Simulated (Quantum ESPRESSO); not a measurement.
Crystal: MnPt3.

```xyz
4
Lattice="3.9000 0.0000 0.0000 0.0000 3.9000 0.0000 0.0000 0.0000 3.9000" Properties=species:S:1:pos:R:3 pbc="T T T"
Pt    1.9500    1.9500    0.0000
Pt    1.9500    0.0000    1.9500
Pt    0.0000    1.9500    1.9500
Mn    0.0000    0.0000    0.0000
```

| Quantity | Value |
| --- | --- |
| Program | Quantum ESPRESSO 7.5 |
| Task | relaxation of cell and atoms |
| Functional | PBEsol |
| Dispersion | D3 |
| Potentials or basis | GBRV 1.5 PBEsol |
| Cutoff | 612 eV |
| Density cutoff | 4898 eV |
| k mesh | 3 × 3 × 3 |
| Occupations | fermi-dirac, width 0.05 eV |
| Spin | collinear spin, ferromagnetic start |
| Starting moments | [0.0, 0.0, 0.0, 4.0] μB |

At the start: pressure -10.8 GPa; volume 14.83 Å³/atom.

**Question.** How do energy, volume and symmetry change on relaxing?

**Answer.** Over 4 steps the energy falls by 20.4 meV/atom and the volume is 14.19 Å³/atom (-4.3 %); space group Pm-3m (No. 221, to 0.05 Å); moment 4.39 μB per cell.

Step by step:
```
step  energy change (eV)  largest force (eV/Å)  pressure (GPa)  volume (Å³)
   1              0.0000                0.0000          -10.82        59.32
   2             -0.0357                0.0000           -8.44        58.69
   3             -0.0811                0.0000            0.71        56.59
   4             -0.0814                0.0000           -0.05        56.75
```

Final structure:
```cif
data_structure
_symmetry_space_group_name_H-M 'P 1'
_symmetry_Int_Tables_number 1
_cell_length_a 3.8428
_cell_length_b 3.8428
_cell_length_c 3.8428
_cell_angle_alpha 90.000
_cell_angle_beta 90.000
_cell_angle_gamma 90.000
_cell_volume 56.75
loop_
_atom_site_label
_atom_site_type_symbol
_atom_site_fract_x
_atom_site_fract_y
_atom_site_fract_z
_atom_site_occupancy
Pt1 Pt 0.50000 0.50000 0.00000 1
Pt2 Pt 0.50000 0.00000 0.50000 1
Pt3 Pt 0.00000 0.50000 0.50000 1
Mn1 Mn 0.00000 0.00000 0.00000 1
```

Caveat: the k mesh is coarse (spacing up to 0.54 Å⁻¹), so the values aren't converged; pairwise dispersion overbinds metals, which lowers pressure and volume.

The PBEsol+D3 cell relaxation behind this (4 atoms in its input) took 63 s (wall time) on 2 MPI ranks of Arm Neoverse V2. The host was shared with other jobs, which can slow a run.
